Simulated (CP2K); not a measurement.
Runs of CP2K 2026.2 on TiPd. Symmetry: Pm-3m, No. 221, cubic system. Conventional cell: a = 3.180 Å, b = 3.180 Å, c = 3.180 Å, α = 90.00°, β = 90.00°, γ = 90.00°. Pd (site symmetry m-3m) is surrounded by 8 Ti at 2.75 Å. Ti (site symmetry m-3m) has 8 Pd at 2.75 Å as nearest neighbours. 

| potentials or basis | gap on the mesh (eV) | pressure (GPa) |
| --- | --- | --- |
| POTENTIAL_UZH Pd GTH-PBE-q18, Ti GTH-PBE-q12; DZVP-MOLOPT-PBE-GTH basis | none | -0.2 |
| POTENTIAL_UZH Pd GTH-PBE-q18, Ti GTH-PBE-q12; TZV2P-MOLOPT-PBE-GTH basis | none | 0.3 |
| POTENTIAL_UZH Pd GTH-PBE-q18, Ti GTH-PBE-q12; ccGRB-D basis | none | 0.1 |
| POTENTIAL_UZH Pd GTH-PBE-q18, Ti GTH-PBE-q12; TZVP-MOLOPT-PBE-GTH basis | none | 0.3 |
| GTH_POTENTIALS Pd GTH-PBE-q18, Ti GTH-PBE-q12; DZVP-MOLOPT-SR-GTH basis | none | (a) |

Alike in all rows: task single point; level PBE; no spin polarisation; cell as given; k mesh 8 × 8 × 8; smearing fermi-dirac 0.05 eV.

**Question.** Estimate the missing entries.

**Answer.** (a) 0.0.

Caveats: the basis of atomic orbitals isn't converged, which shifts pressures, moduli and gaps.

A k mesh can miss the band edges, and the runs leave out spin-orbit coupling on Pd.

A gap of «none» marks a metal or a gap under the smearing width.

Time and hardware: 5 timed runs behind this (PBE single point; inputs of 2 atoms) took 24 to 78 s of wall time each (median 38 s), on one thread of Intel Xeon 6975P-C (Granite Rapids). Launch command: `OMP_NUM_THREADS=1 cp2k.psmp -i tipd_scf.inp -o tipd_scf.out`. The hosts were shared, so the times are rough.
